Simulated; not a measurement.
## InP: the effect of functional

InP:

```xyz
2
Lattice="0.0000 2.7123 2.7123 2.7123 0.0000 2.7123 2.7123 2.7123 0.0000" Properties=species:S:1:pos:R:3 pbc="T T T"
In    0.0000    0.0000    0.0000
P     2.7123    2.7123    2.7123
```

Measurements of this composition are mostly on another form, of space group No. 216.

The cell isn't the ideal one: volume scaled by 0.94.

Alike in all runs:

```yaml
Program: an electronic-structure code
Task: single point
Potentials_or_basis: all-electron LAPW, scalar-relativistic
Basis_error_allowed: 0.001 eV/atom
k_mesh: 8 × 8 × 8
Occupations: fermi-dirac, width 0.05 eV
Spin: no spin polarisation
```

```csv
functional,cutoff,pressure (GPa)
LDA,206 eV (chosen from the basis error),-0.5
PBEsol,206 eV (chosen from the basis error),1.6
r2SCAN,205 eV (chosen from the basis error),?
```

**Question.** What does the run with functional r2SCAN give?

**Answer.** Pressure 3.4 GPa.

Wall time of the runs with 2 atoms in the input: LDA single point, 7 s; PBEsol single point, 12 s; r2SCAN single point, 12 s. They ran on one thread of AMD EPYC 7R43 (Zen 3). This isn't a like-for-like benchmark. The hosts were shared, so the times are rough. The program was a development build.
